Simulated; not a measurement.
The system is MnS.

```xyz
2
Lattice="0.0000 2.4735 2.4735 2.4735 0.0000 2.4735 2.4735 2.4735 0.0000" Properties=species:S:1:pos:R:3 pbc="T T T"
Mn    0.0000    0.0000    0.0000
S     3.7102    3.7102    3.7102
```

The cell is a database's computed one.

Base run:

| Item | Value |
| --- | --- |
| Program | unnamed code |
| Functional | r2SCAN |
| Potentials or basis | all-electron LAPW, scalar-relativistic |
| Cutoff | 344 eV (chosen from the basis error) |
| Basis error allowed | 0.001 eV/atom |
| k mesh | 9 × 9 × 9 |
| Occupations | fermi-dirac, width 0.05 eV |
| Spin | collinear spin, ferromagnetic start |
| Starting moments | [4.0, 0.0] μB |

Its results: pressure 33.9 GPa; net moment 3.72 μB per cell; site moments Mn +3.43; S +0.03 μB.

Problem. The run is repeated on the same cell with these changes: functional from r2SCAN to LDA. What comes out?

Solution. Pressure -6.9 GPa; net moment -0.14 μB per cell; site moments Mn -0.14; S +0.00 μB.

Caveats: the pressure on the cell as given is tens of GPa (some runs); a cell with one magnetic atom can't hold antiferromagnetic order, which such compounds often take (some runs); the moment fell far below its start of 4 μB, so a state of higher moment may lie lower in energy (some runs); the starting moments weren't kept (some runs).

Wall time of the runs with 2 atoms in the input: LDA band structure, 25 s; r2SCAN band structure, 37 s. They ran on 2 threads of Arm Neoverse V2. Launch command: `dft run input.yaml --threads 2 --pin off --max-ram 6144MiB --backend cpu --events-out ev --progress --plain --runs-dir out`. The times give a sense of scale, and aren't a controlled comparison. The hosts were shared, and the program was a development build.
